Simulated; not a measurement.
These are results of DFT PBE, scalar-relativistic, plane waves, PAW, and for the lanthanide a 4f-in-core norm-conserving potential, in the program, not measurements. Settings: cutoff 690 eV, Γ-centred meshes spaced at most about 0.3 Å⁻¹, and about 0.25 Å⁻¹ or finer for metals (2π included), Gaussian smearing. No spin polarisation.

These are static total energies at zero pressure.

Question: Order these relaxed structures of Tb₂Tl by energy, lowest first, with the energy over the lowest of them.
A. Space group Fm-3m (No. 225), cubic, a = 7.355 Å. Tb has 4 Tl at 3.18 Å and 6 Tb at 3.68 Å; around Tl lie 8 Tb at 3.18 Å.
B. Space group P-3m1 (No. 164), trigonal, a = 5.274 Å, c = 3.680 Å. Tb has 3 Tl at 3.20 Å, 8 Tb at 3.48–3.68 Å and 3 Tl at 4.06 Å; Tl is surrounded by 6 Tb at 3.20 Å, 2 Tl at 3.68 Å and 6 Tb at 4.06 Å.
C. Space group P4/nmm (No. 129), tetragonal, a = 4.625 Å, c = 8.360 Å. Around Tb on a site of symmetry 4mm lie 1 Tl at 3.11 Å, 4 Tl at 3.34 Å, 4 Tb at 3.75 Å and 4 Tb at 4.08 Å; around Tb on a site of symmetry -4m2 lie 4 Tl at 3.25 Å, 4 Tb at 3.27 Å and 4 Tb at 3.75 Å; Tl is surrounded by 9 Tb at 3.11–3.34 Å.

Answer: C (0 meV/atom), B (76 meV/atom), A (173 meV/atom). Forms: C Cu2Sb type, P4/nmm; B P-3m1; A fluorite type, Fm-3m. Counting all near atoms (those within 1.25 times the shortest distance at each site; a plus sign parts nearer from farther groups; a slash parts the counts of unlike sites): C has Tb 5+4/8+4, Tl 9; B has Tb 11, Tl 6+2; A has Tb 4+6, Tl 8. All come from invented guesses. The lowest form computed isn't among them: it has the Ni2In type, space group P6_3/mmc (No. 194), 28.7 Å³/atom, is reached from a cell as deposited in COD and lies 48 meV/atom below the best shown.

Spin–orbit coupling, which can matter for Tl, is left out. Cells relaxed within their symmetry can be saddle points. Some structure types and database cells were kept out of the candidates from the start, so a known form may be missing.

The lanthanide is trivalent by construction, without f bands, f moments or other valences.
